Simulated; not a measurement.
The system is SiO2.

```xyz
9
Lattice="4.9166 0.0000 0.0000 -2.4583 4.2579 0.0000 0.0000 0.0000 5.4316" Properties=species:S:1:pos:R:3 pbc="T T T"
Si    2.3049    0.0000    3.6211
Si    1.3058    2.2618    0.0000
Si   -1.1524    1.9961    1.8105
O     3.2409    0.6154    2.4561
O     2.7632    2.4989    0.6455
O     1.3708    1.1435    4.2666
O     0.3049    1.7589    1.1650
O     0.7826    3.6424    4.7861
O    -1.0875    3.1144    2.9756
```

The cell comes from a database or a generator and needn't be the stable form of this composition.

Base run:

| Quantity | Value |
| --- | --- |
| Program | unnamed code |
| Functional | PBE |
| Potentials or basis | built-in PAW |
| Cutoff | 800 eV |
| Density cutoff | 3200 eV |
| k mesh | 6 × 6 × 5 |
| Occupations | fermi-dirac, width 0.05 eV |
| Spin | no spin polarisation |

Its results: band gap on the k mesh 5.95 eV, indirect (least direct gap 6.25 eV); pressure 5.6 GPa; largest force 0.283 eV/Å.

Question: The run is repeated on the same cell with these changes: functional from PBE to PBEsol; cutoff from 800 eV to 420 eV (not typed: the program's choice for these potentials). What comes out?

Answer: Band gap on the k mesh 5.83 eV, indirect (least direct gap 6.14 eV); pressure 2.6 GPa; largest force 0.180 eV/Å.

PBEsol binds more tightly than PBE, so the same cell stands under less pressure.

Caveats: odd divisions of the mesh miss points on the zone boundary, where band edges often lie, so the gap on the mesh can be too wide (some runs); the PAW data sets come from PBE, with cores solved anew for the run's functional, which leaves a small shift of forces and pressure (some runs).

Wall times with 9 atoms in the input: PBE single point, 4.2 s; PBEsol band structure, 15 s. They ran on 4 threads of Arm Neoverse V2. Launch command: `dft run input.yaml --threads 4 --pin off --max-ram 11264MiB --backend cpu --events-out ev --progress --plain --runs-dir out`. Each time covers all that its run computed. The hosts were shared, so the times are rough. The program was a development build.
